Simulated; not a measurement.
Runs of the program on Fe. It takes space group Im-3m (No. 229, cubic). The conventional cell has a = 2.886 Å, b = 2.886 Å, c = 2.886 Å, α = 90.00°, β = 90.00°, γ = 90.00°. Fe (site symmetry m-3m) is surrounded by 8 Fe at 2.50 Å.

```csv
task,level,spin,U,cell,cutoff (eV),smearing,basis error allowed,pressure (GPa),moment (μB)
band structure,PBE,"collinear, ferromagnetic start",-,as given,303,fermi-dirac 0.05 eV,0.001 eV/atom,-9.8,2.24
single point,PBEsol,"collinear, ferromagnetic start",-,as given,303,fermi-dirac 0.05 eV,0.001 eV/atom,(b),(a)
band structure,r2SCAN,"collinear, ferromagnetic start",-,as given,303,fermi-dirac 0.05 eV,0.001 eV/atom,-4.0,2.65
relaxation of the atoms,PBE+U,"collinear, random start",Fe d U = 6.2 eV,atoms relaxed from: cell strained at random at fixed volume,-,methfessel-paxton 0.2 eV,0.001 eV/atom,45.5,2.96
```

Alike in all rows: potentials or basis all-electron LAPW, scalar-relativistic; k mesh 13 × 13 × 13.

Task: Estimate the missing entries.

Result: (a) 2.25; (b) -18.1.

Caveats: so large a pressure means that the cell lies far from this level's equilibrium, or that cutoff or potentials fall short (some runs); the magnetic state may not be the lowest (some runs); U is the effective U less J, on atomic orbitals that reach past the spheres (some runs); the U is typed as a test and isn't derived for this compound (some runs).

Wall time of the runs: PBE band structure, 8.5 s; PBEsol single point, 8.6 s; r2SCAN band structure, 14 s; PBE+U relaxation, 26 min. They ran on 2 threads of various Arm Neoverse processors. The times give a sense of scale, and aren't a controlled comparison. The hosts were shared, and the program was a development build.
